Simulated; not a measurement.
**TiGeSb: how the axes shrink under pressure**

TiGeSb, P4/nmm, a = 3.674 Å, c = 8.146 Å. The structure is a COD entry; whether it is the stable form wasn't checked. The program: PBEsol, PAW, 420 eV, Γ-centred 10×10×6 mesh on 6 atoms, Gaussian smearing 0.10 eV; no spin polarisation. Cell and atoms are relaxed at each pressure, and no other structure is tried, so the rows at high pressure may lie past a change of phase. y = 100 ln(c/c0) with c0 = 8.1457 Å, so nearly a change in per cent. The pressures are the targets, met within 0.02 GPa.

| P (GPa) | y | 100 ln(a/a0) |
| --- | --- | --- |
| -3.0 | 0.98 | 0.96 |
| 0.0 | 0.00 | 0.00 |
| 3.0 | -0.90 | -0.82 |
| 8.0 | ? | ? |
| 15.0 | -3.67 | -3.48 |
| 30.0 | -6.21 | -5.92 |
| 60.0 | -9.93 | -9.34 |

Question: Fit y = c1 P + c2 P² to the other rows, give the linear compressibility along c, and predict the missing y.

Answer: Least squares on the rows shown. y = −0.2598 P + 0.001581 P². The linear compressibility along c is −c1/100 = 2.60 per TPa, against 2.48 along a from the same fit to the last column (its missing entry is -2.05): the crystal is about as stiff along both at low pressure. The runs next to zero pressure give 3.14 and 2.97, so a parabola over the whole range misstates the start. With a term in P³ added, the coefficient of P becomes -0.3014, 16 % more, which shows how far this figure hangs on the form. At P = 8.0 the fit asked for gives -1.98. The run gave -2.16, so the fit is 0.18 too high, within twice the rms miss on the fitted rows (0.14).

Timing: 7 of the runs behind this (inputs of 6 atoms) took 1.9 to 3.3 min of wall time each (median 2.7 min), on one thread of Arm Neoverse V1 or Arm Neoverse V2. For example: PBEsol cell relaxation, 3.3 min. Launch command: `dft run input.yaml --threads 1 --pin off --max-ram 2560MiB --backend cpu --events-out ev --progress --plain --runs-dir out`. The hosts were shared, and the program was a development build.
